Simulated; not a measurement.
LiPb: the change of pressure and energy less free atoms with volume scale

Periodic Kohn-Sham DFT of a crystal at fixed atoms, scaled to volume_scale times the given cell; pressure positive in compression, energy less spherical unpolarised free atoms, largest_vzz the field gradient of largest size among the nuclei. The results are calculated, by an electronic-structure code.

The cell before it is scaled or strained (space group R-3m, No. 166):
```
CELL_PARAMETERS angstrom
2.49350 1.43960 2.06270
-2.49350 1.43960 2.06270
0.00000 -2.87920 2.06270
ATOMIC_POSITIONS crystal
Li 0.50000 0.50000 0.50000
Pb 0.00000 0.00000 0.00000
```

Settings of every row: method all-electron LAPW; functional PBEsol; relativity scalar; k mesh 10x10x10; filling fermi-dirac; smearing width 0.03 eV; basis error target 1 meV/atom; nucleus gaussian.

Atom start moment: 0 on all atoms.

Limits: no spin-orbit coupling on heavy atoms.

| row | volume scale | V (Å³/atom) | pressure (GPa) | energy less free atoms (eV/atom) |
| --- | --- | --- | --- | --- |
| 1 | 0.94 | 20.88 | 1.307 | -3.2702 |
| 2 | 0.96 | 21.325 | 0.443 | -3.2726 |
| 3 | 0.98 | 21.769 | -0.326 | -3.2727 |
| 4 | 0.99 | 21.991 | -0.678 | -3.272 |
| 5 | 1 | 22.213 | -1.01 | -3.2709 |
| 6 | 1.01 | 22.435 | -1.322 | -3.2692 |
| 7 | 1.02 | 22.657 | -1.615 | -3.2672 |
| 8 | 1.04 | 23.102 | ? | ? |
| 9 | 1.06 | 23.546 | -2.613 | -3.2554 |

Question: what pressure and energy less free atoms should row 8 give?

Worked fit of pressure. Take u = (V_r/V)^(2/3) − 1 with V_r = 22.102 Å³ an atom, which is twice the finite (Eulerian) strain; such expansions in the strain, on which the Birch-Murnaghan equation of state is built, carry the rest volume and the bulk modulus. The shown rows have u = 0.03865, 0.02415, 0.01017, 0.00336, -0.00333, -0.00992, -0.0164, -0.04131. Least squares give pressure = −0.8466 + 49.526 × u + 161.93 × u² − 45 × u³ GPa; a parabola predicts inner rows, each left out in turn, worse (root mean square 0.00076 against 0.00036 GPa). All shown rows lie on it to the printed digit. The pressure vanishes at u = 0.0162, or V = 21.57 Å³ an atom, and there the bulk modulus at fixed shape and fractions is B = −V dP/dV = (2/3)(1 + u) dP/du = 37.1 GPa. Letting shape and atoms relax would as a rule lower it, by much in layered, chain or molecular crystals. The withheld row has u = -0.02907, so the fit gives −0.8466 + 49.526 × (-0.02907) + 161.93 × (-0.02907)² − 45 × (-0.02907)³ = -2.148 GPa.

The calculation gave -2.147 GPa. The fit lies 0.001 GPa (0.026 % of the column's range) below it, one unit of the last digit.

Worked fit of energy less free atoms. Take u = (V_r/V)^(2/3) − 1 with V_r = 22.102 Å³ an atom, which is twice the finite (Eulerian) strain; such expansions in the strain, on which the Birch-Murnaghan equation of state is built, carry the rest volume and the bulk modulus. The shown rows have u = 0.03865, 0.02415, 0.01017, 0.00336, -0.00333, -0.00992, -0.0164, -0.04131. Least squares give energy less free atoms = −3.27148 − 0.1718 × u + 5.279 × u² eV/atom; a straight line predicts inner rows, each left out in turn, worse (root mean square 0.0025 against 5.3e-05 eV/atom). The rows lie off it by 0.0000, 0.0000, 0.0000, 0.0000, -0.0001, 0.0001, 0.0000, 0.0000. Its lowest point lies at u = 0.0163, or V = 21.57 Å³ an atom, and the curvature there gives the bulk modulus at fixed shape and fractions, B = (4/9)(1 + u)² E″(u)/V = 36 GPa. Letting shape and atoms relax would as a rule lower it, by much in layered, chain or molecular crystals. The withheld row has u = -0.02907, so the fit gives −3.27148 − 0.1718 × (-0.02907) + 5.279 × (-0.02907)² = -3.2620 eV/atom.

The calculation gave -3.262 eV/atom. The fit meets it to the printed digit.

Cost: 8 timed runs behind this (inputs of 2 atoms) took 15 to 19 s of wall time each (median 15 s), on one thread of Arm Neoverse V2. Launch command: `dft run input.yaml --threads 1 --pin off --max-ram 3072MiB --backend cpu --events-out ev --progress --plain --runs-dir out`. The hosts were shared with other jobs. The program was a development build.
